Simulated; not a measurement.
# LuAs: a sweep of the PAW cutoff

The task here is to estimate one member of a computed series from the others.

Method: DFT, r2SCAN, PAW with the program's default frozen-core files, scalar-relativistic.

1 further run of the same task is left out (it didn't finish).

## Starting point

The structure is cubic, space group Fm-3m (No. 225). Conventional cell: a = 5.676 Å, b = 5.676 Å, c = 5.676 Å, α = 90.00°, β = 90.00°, γ = 90.00°. Lu (site symmetry m-3m) has 6 As at 2.84 Å as nearest neighbours. As (site symmetry m-3m) has 6 Lu at 2.84 Å as nearest neighbours.

As a file:

```
CELL_PARAMETERS angstrom
0.00000 2.83819 2.83819
2.83819 0.00000 2.83819
2.83819 2.83819 0.00000
ATOMIC_POSITIONS crystal
Lu 0.50000 0.50000 0.50000
As 0.00000 0.00000 0.00000
```

Structure from a Materials Project entry, not relaxed further.

Atoms are numbered in the order of the input: Lu1, As2.

The first run:

input.yaml reads:

```yaml
crystal:
  lattice:
    - [0.0, 2.838190747, 2.838190747]
    - [2.838190747, 0.0, 2.838190747]
    - [2.838190747, 2.838190747, 0.0]
  atoms:
    - { symbol: Lu, position: [0.5, 0.5, 0.5] }
    - { symbol: As, position: [0.0, 0.0, 0.0] }
kpoints:
  mp_grid: { grid: [10, 10, 10] }
scf:
  occupations: { method: fermi_dirac, width: 0.08 }
hamiltonian:
  xc: r2scan
  pseudopotentials: { kind: paw }
output:
  forces: true
  stress: true
  eigenvalues: true
  efg: { contact_densities: true }
basis:
  ecutwfc: 150
```

Started as:

```
dft run input.yaml --threads 1 --pin off --max-ram 2048MiB --backend cpu --events-out ev --progress --plain --runs-dir out
```

Steps of the session up to this table: With PAW files, cutoff 150 eV; With PAW files, cutoff 250 eV; With PAW files, cutoff 300 eV; With PAW files, cutoff 350 eV; With PAW files, cutoff 600 eV.

One table of the session follows, with a row left open; its other results are not shown here.

| cutoff (eV) | pressure (GPa) |
| --- | --- |
| 150 | 32.69 |
| 250 | ? |
| 300 | 0.18 |
| 350 | 0.04 |
| 600 | 0.00 |

Estimate the missing values for cutoff (eV) = 250.

Worked estimate for «pressure (GPa)». A straight line through the neighbours (150, 32.69) and (300, 0.18) gives 32.69 + (0.18 − 32.69) × (250 − 150) / (300 − 150) = 11.02; a parabola fitted to 3 rows on both sides gives 5.67.

The run gave: pressure (GPa): 0.51. In «pressure (GPa)» the line misses by +10.51 and the parabola by +5.16.

Energies are those extrapolated to zero smearing.

Limits of these values: Warnings in the runs' records: gradients without spin orbit, cutoff below recommended.

Cost: 5 timed runs behind this (inputs of 2 atoms) took 5.1 to 20 s of wall time each (median 7 s), on one thread of Arm Neoverse V1. The hosts were shared with other jobs. The program was a development build.
